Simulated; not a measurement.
## GaNi: how the free axis answers a strain

GaNi, Pm-3m, a = 2.918 Å. The structure is a Materials Project entry; whether it is the stable form wasn't checked. The program: PBE, PAW, 420 eV, Γ-centred 14×14×14 mesh on 2 atoms, Gaussian smearing 0.10 eV; no spin polarisation. Series: biaxial strain in the a-b plane, c and atoms relaxed; x is the strain in per cent. y is the change of c in per cent of 2.918 Å.

| x (%) | y (%) |
| --- | --- |
| -6.0 | ? |
| -4.0 | 7.72 |
| -2.0 | 3.58 |
| 0.0 | 0.00 |
| 2.0 | -3.04 |
| 4.0 | -5.55 |
| 6.0 | -7.53 |

Task: Fit y = c1 x + c2 x² to the other rows, say what c1 measures, and predict the missing y.

Result: Least squares on the rows shown. y = −1.659 x + 0.06745 x². With no stress along c, c1 = −2C12/C11 = -1.659. At −2 the volume would not change at all; a value this near to it means that the crystal resists a change of volume much more than one of shape. At x = -6.0 the fit asked for gives 12.38 %. The run gave 11.98 %, so the fit is 0.40 % too high, 2.1 % of the span of the series, against an rms of 0.007 % on the fitted rows. The row lies outside the fitted range. With a term in x³ added, a fit to the same known rows predicts 12.42 %, no real gain.

Wall-clock times with 2 atoms in the input, where recorded: PBE single point, 2.1 s; PBE cell relaxation (6 runs), 25 to 42 s each. They ran on one thread (processor not recorded). Each time covers all that its run computed. The program was a development build.
